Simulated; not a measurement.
## What a change of settings does to a run on Be

The cell comes from COD entry 9012017, which wasn't checked; take it as a given geometry. It was measured hot, at 658 K.

First run: DFT, PBE, PAW with the program's default frozen-core files, scalar-relativistic.

Command: `dft run input.yaml --threads 1 --pin off --max-ram 2048MiB --backend cpu --events-out ev --progress --plain --runs-dir out` The run took 2.2 s on 1 thread of AMD EPYC 7R43 64-Core Processor (Zen 3), on a shared host, peak memory 0.38 GiB.

```yaml
crystal:
  lattice:
    - [2.2995019849, 0.0, 0.0]
    - [-1.1497509925, 1.991427135, 0.0]
    - [0.0, 0.0, 3.6009]
  atoms:
    - { symbol: Be, position: [0.3333333333, 0.6666666667, 0.25] }
    - { symbol: Be, position: [0.6666666667, 0.3333333333, 0.75] }
kpoints:
  mp_grid: { grid: [20, 20, 11] }
scf:
  occupations: { method: fermi_dirac, width: 0.05 }
hamiltonian:
  xc: pbe
  pseudopotentials: { kind: paw }
output:
  forces: true
  stress: true
  eigenvalues: true
  efg: { contact_densities: true }
basis:
  ecutwfc: 500
```

Result: converged; pressure -4.71 GPa; no gap on the k mesh; 6 SCF iterations.

The input is then changed:

```diff
@@ -10,5 +10,5 @@
   mp_grid: { grid: [20, 20, 11] }
 scf:
-  occupations: { method: fermi_dirac, width: 0.05 }
+  occupations: { method: fermi_dirac, width: 0.3 }
 hamiltonian:
   xc: pbe
```

Question: Predict the outcome of the changed run.

Answer: It converged; energy at zero smearing +2.3 meV/atom from the first run; pressure -4.51 GPa; no gap on the k mesh; 6 SCF iterations.

The results part of its log:

```
SCF 1 converged in 6 iterations: F = -185.541158 eV  dr2 = 6.26e-14
  greatest PAW one-centre occupation: 0.351 electrons in one spin orbital (limit 2), on the Be atom at site 1 (counted from 0), in its partial waves of l = 0
SCF converged after 6 iterations
Free energy (F): -185.541158 eV
Harris-Foulkes:  -185.541158 eV  (|F-HF|=1.99e-13)
Internal energy: -185.486241 eV  (E = F + TS)
E sigma→0 (E₀):  -185.513700 eV
Entropy (-TS):   -0.054917 eV (-27.458 meV/atom)
Fermi energy:    7.789792 eV
--- Per-component energies (eV) ---
  E_band       = 11.259899
  E_kinetic    = 41.006707
  E_local      = 5.316579  (includes V_loc(G=0)·N_el)
  E_nonlocal   = 8.712845
  E_hartree    = 0.078881
  E_xc         = -39.200176
  E_vxc        = -41.141681  (∫ρ·V_xc dr)
  E_paw        = -119.076214  (= ΣΔE_a)
  E_vpaw       = -2.792312  (= ΣTr[D̂ρ^β])
  E_aug_tail   = -0.000001  (compensation charges beyond the density's cutoff)
  E_ewald      = -82.324862
  E_smearing   = -0.054917  (= −TS)
  E_closure    = 0.000000  (closes the sum)
  Σ components = -185.541158   (vs F -185.541158, Δ=0.00e0)
--- Forces (eV/Å), atoms counted from 1 ---
  atom   1  Be     0.00000000     0.00000000     0.00000000
  atom   2  Be    -0.00000000    -0.00000000     0.00000000
  max |Σ_I F_I| component: 3.70e-17 eV/Å
--- Stress (GPa, compression-positive) ---
       -4.778083       0.000000       0.000000
        0.000000      -4.778083       0.000000
        0.000000       0.000000      -3.988114
  P = ⅓ Tr σ = -4.5148 GPa (-45.148 kbar)
--- PAW observables at the nuclei: V_zz in 10²¹ V/m², potentials from the cell's mean, atoms counted from 1 ---
  atom   1  Be V_zz =    -0.041870   η = 0.0000   by run symmetry: allowed
            electrostatic potential = -242.055489 V   contact ρ = 238.490432 e/Å³
  atom   2  Be V_zz =    -0.041870   η = 0.0000   by run symmetry: allowed
            electrostatic potential = -242.055489 V   contact ρ = 238.490432 e/Å³
--- Band table (eV; the first three rows and the last of 264) ---
  k-point 0: bands = ["-3.3762", "3.4979", "8.8094", "23.1025", "23.1025", "25.9026"]
  k-point 1: bands = ["-3.3052", "3.0692", "9.4011", "23.1663", "23.1663", "25.8793"]
  k-point 2: bands = ["-3.0921", "2.1290", "10.8282", "23.3542", "23.3542", "25.7964"]
  k-point 263: bands = ["6.3931", "6.4411", "7.9251", "8.7539", "13.6746", "13.8370"]
```
